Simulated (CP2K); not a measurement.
# TaSe2 (P-3m1) in CP2K: reference runs

Aim: a first look at TaSe2 with PBEsol, on the cell as given.

Program: CP2K 2026.2. These are calculated values, not measurements. Logs are shortened: lines on timing, memory, paths and dates and some standing lists are left out, and cuts for length are marked.

## Step 1: Starting point

Symmetry: P-3m1, No. 164, trigonal system. Conventional cell: a = 3.510 Å, b = 3.510 Å, c = 6.600 Å, α = 90.00°, β = 90.00°, γ = 120.00°. Ta (site symmetry -3m) has 6 Se at 2.60 Å as nearest neighbours. Around Se (site symmetry 3m) lie 3 Ta at 2.60 Å.

The cell is a database's computed one.

## Step 2: Single point, PBEsol

Contents of tase2_scf.inp:

```
&GLOBAL
  PROJECT tase2_scf
  RUN_TYPE ENERGY_FORCE
  PRINT_LEVEL LOW
&END GLOBAL
&FORCE_EVAL
  METHOD QS
  STRESS_TENSOR ANALYTICAL
  &DFT
    BASIS_SET_FILE_NAME BASIS_MOLOPT_UZH
    POTENTIAL_FILE_NAME POTENTIAL_UZH
    &MGRID
      CUTOFF 450
      REL_CUTOFF 60
      NGRIDS 5
    &END MGRID
    &QS
      METHOD GPW
      EPS_DEFAULT 1.0E-10
    &END QS
    &KPOINTS
      SCHEME MONKHORST-PACK 9 9 4
      GAMMA_CENTERED T
      SYMMETRY T
      SYMMETRY_BACKEND SPGLIB
    &END KPOINTS
    &SCF
      SCF_GUESS ATOMIC
      EPS_SCF 1.0E-6
      MAX_SCF 100
      ADDED_MOS 15
      CHOLESKY OFF
      EPS_EIGVAL 1.0E-7
      &DIAGONALIZATION ON
        ALGORITHM STANDARD
      &END DIAGONALIZATION
      &MIXING ON
        METHOD BROYDEN_MIXING
        ALPHA 0.4
        BETA 1.5
        NBUFFER 8
      &END MIXING
      &SMEAR ON
        METHOD FERMI_DIRAC
        ELECTRONIC_TEMPERATURE 580.23
      &END SMEAR
    &END SCF
    &XC
      &XC_FUNCTIONAL
        &GGA_X_PBE_SOL
        &END GGA_X_PBE_SOL
        &GGA_C_PBE_SOL
        &END GGA_C_PBE_SOL
      &END XC_FUNCTIONAL
    &END XC
    &PRINT
      &KPOINTS ON
      &END KPOINTS
      &MULLIKEN ON
      &END MULLIKEN
      &MO ON
        ENERGIES T
        OCCUPATION_NUMBERS T
        &EACH
          QS_SCF 0
        &END EACH
        ADD_LAST NUMERIC
      &END MO
      &LOWDIN ON
      &END LOWDIN
      &HIRSHFELD ON
        SHAPE_FUNCTION DENSITY
      &END HIRSHFELD
    &END PRINT
  &END DFT
  &SUBSYS
    &CELL
      ABC 3.5098476785 3.5098476785 6.5995988500
      ALPHA_BETA_GAMMA 90.0000000000 90.0000000000 120.0000000007
      PERIODIC XYZ
    &END CELL
    &COORD
      SCALED
      Ta  0.0000000000 0.0000000000 0.0000000000
      Se  0.3333333333 0.6666666667 0.2466072700
      Se  0.6666666667 0.3333333333 0.7533927300
    &END COORD
    &KIND Ta
      BASIS_SET TZVP-MOLOPT-PBE-GTH-q13
      POTENTIAL GTH-PBE-q13
    &END KIND
    &KIND Se
      BASIS_SET TZVP-MOLOPT-PBE-GTH-q6
      POTENTIAL GTH-PBE-q6
    &END KIND
    &PRINT
      &ATOMIC_COORDINATES ON
      &END ATOMIC_COORDINATES
      &CELL ON
      &END CELL
    &END PRINT
  &END SUBSYS
  &PRINT
    &FORCES ON
    &END FORCES
    &STRESS_TENSOR ON
    &END STRESS_TENSOR
  &END PRINT
&END FORCE_EVAL
```

Potentials or basis: POTENTIAL_UZH Ta GTH-PBE-q13, Se GTH-PBE-q6; TZVP-MOLOPT-PBE-GTH basis.

Started as:

```sh
> OMP_NUM_THREADS=1 cp2k.psmp -i tase2_scf.inp -o tase2_scf.out
```

tase2_scf.out:

```text

 CP2K| version string:                                       CP2K version 2026.2
 CP2K| Input file name                                             tase2_scf.inp

 GLOBAL| Force Environment number                                              1
 GLOBAL| Basis set file name                                    BASIS_MOLOPT_UZH
 GLOBAL| Potential file name                                       POTENTIAL_UZH
 GLOBAL| MM Potential file name                                     MM_POTENTIAL
 GLOBAL| Coordinate file name                                      __STD_INPUT__
 GLOBAL| Method name                                                        CP2K
 GLOBAL| Project name                                                  tase2_scf
 GLOBAL| Run type                                                   ENERGY_FORCE
 GLOBAL| FFT library                                                       FFTW3
[... 6 lines left out ...]
 GLOBAL| Total number of message passing processes                             1
 GLOBAL| Number of threads for this process                                    1
 GLOBAL| CPU model name                                 Intel(R) Xeon(R) 6975P-C

 CELL| Volume [angstrom^3]:                                            70.408438
 CELL| Vector a [angstrom]:       3.510     0.000     0.000   |a| =     3.509848
 CELL| Vector b [angstrom]:      -1.755     3.040     0.000   |b| =     3.509848
 CELL| Vector c [angstrom]:       0.000     0.000     6.600   |c| =     6.599599
 CELL| Angle (b,c), alpha [degree]:                                    90.000000
 CELL| Angle (a,c), beta  [degree]:                                    90.000000
 CELL| Angle (a,b), gamma [degree]:                                   120.000000
 CELL| Numerically orthorhombic:                                              NO
 CELL| Periodicity                                                           XYZ

 CELL_REF| Volume [angstrom^3]:                                        70.408438
 CELL_REF| Vector a [angstrom     3.510     0.000     0.000   |a| =     3.509848
 CELL_REF| Vector b [angstrom    -1.755     3.040     0.000   |b| =     3.509848
 CELL_REF| Vector c [angstrom     0.000     0.000     6.600   |c| =     6.599599
 CELL_REF| Angle (b,c), alpha [degree]:                                90.000000
 CELL_REF| Angle (a,c), beta  [degree]:                                90.000000
 CELL_REF| Angle (a,b), gamma [degree]:                               120.000000
 CELL_REF| Numerically orthorhombic:                                          NO
 CELL_REF| Periodicity                                                       XYZ
[... 10 lines left out ...]

  Total number of            - Atomic kinds:                                   2
                             - Atoms:                                          3
                             - Shell sets:                                     3
                             - Shells:                                        25
                             - Primitive Cartesian functions:                 14
                             - Cartesian basis functions:                     77
                             - Spherical basis functions:                     69

  Maximum angular momentum of- Orbital basis functions:                        3
                             - Local part of the GTH pseudopotential:          2
                             - Non-local part of the GTH pseudopotential:      4

 MODULE QUICKSTEP: ATOMIC COORDINATES IN ANGSTROM

   Atom Kind Element         X             Y             Z       Z(eff)     Mass
      1    1 Ta   73      0.000000      0.000000      0.000000  13.0000 180.9479
      2    2 Se   34     -0.000000      2.026412      1.627509   6.0000  78.9600
      3    2 Se   34      1.754924      1.013206      4.972090   6.0000  78.9600

 SCF PARAMETERS         Density guess:                                    ATOMIC
                        --------------------------------------------------------
                        max_scf:                                             100
[... 7 lines left out ...]
                        --------------------------------------------------------
                        level_shift [a.u.]:                             0.000000
                        added MOs                                        15    0
                        --------------------------------------------------------
                        Mixing method:                            BROYDEN_MIXING
                                                charge density mixing in g-space
                        --------------------------------------------------------
                        Smear method:                                FERMI_DIRAC
                        Electronic temperature [K]:                        580.2
[... 21 lines left out ...]
 BRILLOUIN|     4           0.03704       -0.44444       -0.33333       -0.25000
 BRILLOUIN|     5           0.03704       -0.44444       -0.33333        0.00000
 BRILLOUIN|     6           0.03704       -0.44444       -0.33333        0.25000
[... 32 lines left out ...]
 BRILLOUIN|    39           0.01852       -0.11111        0.00000        0.25000
 BRILLOUIN|    40           0.01852       -0.11111        0.00000        0.50000
 [... further k-points ...]
 *******************************************************************************

 Extrapolation method: initial_guess

 Number of electrons:                                                         25
 Number of occupied orbitals:                                                 13
 Number of molecular orbitals:                                                28

 Number of orbital functions:                                                 69
 Number of independent orbital functions:                                     69

 SCF WAVEFUNCTION OPTIMIZATION

  Step     Update method      Time    Convergence         Total energy    Change
  ------------------------------------------------------------------------------
     1 NoMix/Diag. 0.40E+00    1.7     0.76875110       -77.3971219269 -7.74E+01
     2 Broy./Diag. 0.40E+00    1.8     0.05150043       -77.5738147449 -1.77E-01
     3 Broy./Diag. 0.40E+00    1.8     0.06589301       -77.2480845007  3.26E-01
     4 Broy./Diag. 0.40E+00    1.9     0.03826335       -77.0106714897  2.37E-01
     5 Broy./Diag. 0.40E+00    1.8     0.01725866       -77.0122630902 -1.59E-03
     6 Broy./Diag. 0.40E+00    1.9     0.01164536       -76.9699796666  4.23E-02
     7 Broy./Diag. 0.40E+00    1.9     0.00388968       -77.0009232792 -3.09E-02
     8 Broy./Diag. 0.40E+00    1.9     0.00154727       -76.9999931632  9.30E-04
     9 Broy./Diag. 0.40E+00    1.8     0.00087366       -77.0057835756 -5.79E-03
    10 Broy./Diag. 0.40E+00    1.8     0.00017092       -77.0045468460  1.24E-03
    11 Broy./Diag. 0.40E+00    1.9     0.00006871       -77.0045909322 -4.41E-05
    12 Broy./Diag. 0.40E+00    1.8     0.00005283       -77.0041014365  4.89E-04
    13 Broy./Diag. 0.40E+00    1.8     0.00000592       -77.0040495444  5.19E-05
    14 Broy./Diag. 0.40E+00    1.8     0.00000707       -77.0040556042 -6.06E-06
    15 Broy./Diag. 0.40E+00    2.0     0.00000093       -77.0040579156 -2.31E-06

  *** SCF run converged in    15 steps ***

  Electronic density on regular grids:        -25.0000000001       -0.0000000001
  Core density on regular grids:               24.9999999963       -0.0000000037
  Total charge density on r-space grids:       -0.0000000038
  Total charge density g-space grids:          -0.0000000038

  Overlap energy of the core charge distribution:               0.00000000571750
  Self energy of the core charge distribution:               -126.42729417410544
  Core Hamiltonian energy:                                     27.35662111920219
  Hartree energy:                                              32.92970482758482
  Exchange-correlation energy:                                -10.86247307074151
  Electronic entropic energy:                                  -0.00061662298277
  Fermi energy:                                                 0.24051166106342

  Total energy:                                               -77.00405791560775
  Total energy (extrapolated to T->0):                        -77.00374960411636

 MO| EIGENVALUES AND OCCUPATION NUMBERS FOR K POINT 1
 MO|
 MO|  Index      Eigenvalue [a.u.]        Eigenvalue [eV]             Occupation
 MO|      1              -2.273594             -61.867630               2.000000
 MO|      2              -1.059906             -28.841512               2.000000
 MO|      3              -1.055617             -28.724788               2.000000
 MO|      4              -1.050851             -28.595100               2.000000
 MO|      5              -0.241338              -6.567140               2.000000
 MO|      6              -0.226905              -6.174401               2.000000
[... 462 lines left out ...]
 MO|     27               0.859409              23.385717               0.000000
 MO|     28               0.883111              24.030678               0.000000
 MO| Sum:                                                              25.992205
 MO| E(Fermi):            0.240512 a.u.          6.544655 eV

 [... the levels of further k-points ...]

 !-----------------------------------------------------------------------------!
                     Mulliken Population Analysis

 #  Atom  Element  Kind  Atomic population                           Net charge
       1     Ta       1         13.314631                             -0.314631
       2     Se       2          5.842685                              0.157315
       3     Se       2          5.842684                              0.157316
 # Total charge                             25.000000                 -0.000000

 !-----------------------------------------------------------------------------!

 !-----------------------------------------------------------------------------!
                           Hirshfeld Charges

  #Atom  Element  Kind  Ref Charge     Population                    Net charge
      1       Ta     1      13.000         12.853                         0.147
      2       Se     2       6.000          6.074                        -0.074
      3       Se     2       6.000          6.074                        -0.074

  Total Charge                                                            0.000
 !-----------------------------------------------------------------------------!

 LOWDIN POPULATION ANALYSIS

 #  Atom  Element  Kind  Atomic population                           Net charge
       1     Ta       1         14.375093                             -1.375093
       2     Se       2          5.312454                              0.687546
       3     Se       2          5.312453                              0.687547
 # Total charge                             25.000000                  0.000000

 ENERGY| Total FORCE_EVAL ( QS ) energy [hartree]            -77.004064254343632

 FORCES| Atomic forces [hartree/bohr]
 FORCES|   Atom     x               y               z               |f|
 FORCES|      1  7.57006239E-10  2.71496546E-10 -2.11722114E-08   2.11874799E-08
 FORCES|      2  9.38575781E-08 -1.33215423E-07  3.59617372E-03   3.59617372E-03
 FORCES|      3 -9.46059562E-08  1.32922933E-07 -3.59615255E-03   3.59615256E-03
 FORCES| Sum     8.62812290E-12 -2.09934105E-11 -2.89709793E-12
 FORCES| Total atomic force                                       2.28814547E-11

 STRESS| Analytical stress tensor [bar]
 STRESS|                        x                   y                   z
 STRESS|      x       -2.23721026997E+04   1.05654732700E-01  -4.43556805699E-03
 STRESS|      y        1.05654732700E-01  -2.23721669943E+04   7.64586889370E-02
 STRESS|      z       -4.43556805699E-03   7.64586889370E-02   4.02718256829E+03
 STRESS| 1/3 Trace                                            -1.35723623753E+04
 STRESS| Determinant                                           2.01565488351E+12

 STRESS| Eigenvectors and eigenvalues of the analytical stress tensor [bar]
 STRESS|                        1                   2                   3
 STRESS| Eigenvalues  -2.23722452844E+04  -2.23720244099E+04   4.02718256851E+03
 STRESS|      x          -0.595360629310      0.803458599473     -0.000000168007
 STRESS|      y           0.803458599470      0.595360629308      0.000002896233
 STRESS|      z          -0.000002427028     -0.000001589317      0.999999999996
```

Wall time 33 s (1 thread of Intel Xeon 6975P-C (Granite Rapids), shared host); peak memory 0.38 GiB.

What came out:

```yaml
Free_energy: -2095.3872 eV
Pressure: -1.4 GPa
Largest_force: 0.185 eV/Å
Band_gap_on_the_k_mesh: none (metal or under the smearing width)
Mulliken_charges: Ta -0.31; Se +0.16 e
Hirshfeld_charges: Ta +0.15; Se -0.07 e
```

Forces on the atoms (eV/Å):
```
Ta   0.000  0.000  0.000
Se   0.000  0.000  0.185
Se   0.000  0.000 -0.185
```

Caveat: Mulliken charges move with the basis; the potentials were made for another functional, which shifts forces and pressure; this functional lacks dispersion, which binds the layers, so the pressure and a relaxed spacing across them are unreliable; the basis of atomic orbitals isn't converged, which shifts pressures, moduli and gaps.
